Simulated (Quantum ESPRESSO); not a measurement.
Runs of Quantum ESPRESSO 7.5 on NaF (Villiaumite). It takes space group Fm-3m (No. 225, cubic). Conventional cell: a = 4.640 Å, b = 4.640 Å, c = 4.640 Å, α = 90.00°, β = 90.00°, γ = 90.00°. Na (site symmetry m-3m) is surrounded by 6 F at 2.32 Å. F (site symmetry m-3m) has 6 Na at 2.32 Å as nearest neighbours. 

| level | rVV10 parameter b | gap on the mesh (eV) | pressure (GPa) |
| --- | --- | --- | --- |
| PBE | - | 6.12 | 0.0 |
| PBE+D3 | - | 6.29 | 0.0 |
| PBE+D2 | - | 6.29 | 0.0 |
| PBE+rVV10 | 6.3 | 6.12 | 0.0 |
| PBE+D3(BJ) | - | 6.33 | 0.0 |
| PBE+D3M(BJ) | - | (a) | 0.0 |

Alike in all rows: task relaxation of cell and atoms; potentials or basis PseudoDojo 0.4.1 SR PBE standard; no spin polarisation; cell relaxed to 0.3 kbar; k mesh 10 × 10 × 10; cutoff (eV) 1197; smearing fermi-dirac 0.05 eV.

Q: Fill in the values left out.

A: (a) 6.97.

Caveats: rVV10's parameter b was fitted to another functional (some runs).

A k mesh can miss the band edges.

Timing: 6 timed runs behind this (inputs of 2 atoms) took 47 s to 1.7 min of wall time each (median 81 s), on one thread of Arm Neoverse V2. Of these: PBE+D3(BJ) cell relaxation, 70 s; PBE cell relaxation, 84 s. Each time covers all that its run computed. The hosts were shared with other jobs.
